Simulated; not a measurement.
An input for Co

System: Co, an experimental structure (space group P6_3/mmc); the cell holds 2 atoms. Source: COD entry 9011617; it may be a high-temperature, high-pressure or metastable form.

The calculation used a development build ahead of 0.2.0, DFT, r2SCAN, PAW, plane waves, scalar-relativistic.

```yaml
crystal:
  lattice:
    - [2.53599982, 0.0, 0.0]
    - [-1.26799991, 2.19624026, 0.0]
    - [0.0, 0.0, 4.136]
  atoms:
    - { symbol: Co, position: [0.33333333, 0.66666667, 0.25], spin: 3.0 }
    - { symbol: Co, position: [0.66666667, 0.33333333, 0.75], spin: -3.0 }
magnetization:
  spin_polarized: true
hamiltonian:
  xc: r2scan
  pseudopotentials: { kind: paw }
basis:
  ecutwfc: 500
kpoints:
  mp_grid: { grid: [14, 14, 8] }
scf:
  occupations: { method: fermi_dirac, width: 0.1 }
  lower_state_search: "off"
  n_extra_bands: 0
  max_iter: 70
output:
  forces: true
  stress: true
```

r2SCAN tends to overstate moments and magnetic energies in itinerant metals. Only one magnetic start was run, with no search, so the state need not be the lowest.

The run was started with:
```sh
dft run input.yaml --threads 2 --pin off --max-ram 5120MiB --backend cpu --events-out ev --progress --plain --runs-dir out
```

Machine: 2 threads of Arm Neoverse V2 (shared host).

Question: Does the program run this input?

Answer: No, it refuses it: inconsistent input (scf.n_extra_bands, scf.occupations.method): n_bands = 17 leaves no empty band above the 17 bands per channel that the deck's 34 electrons occupy, and the occupations search for the Fermi level (a smearing at a finite width, or tetrahedra): a level found among occupied bands alone can fill a metal as an insulator [...]

Question: What has to change?

Answer: The setting at fault is “0 bands beyond the filled ones”: with Fermi–Dirac smearing of 0.1 eV and the automatic number of bands the same cell converges in 15 iterations, antiferromagnetic, site moments Co1 1.88, Co2 -1.88 μB, total 0.00 μB per cell, no gap on the k-mesh. Changes that cure it: 12 bands beyond the filled ones (15 iterations).
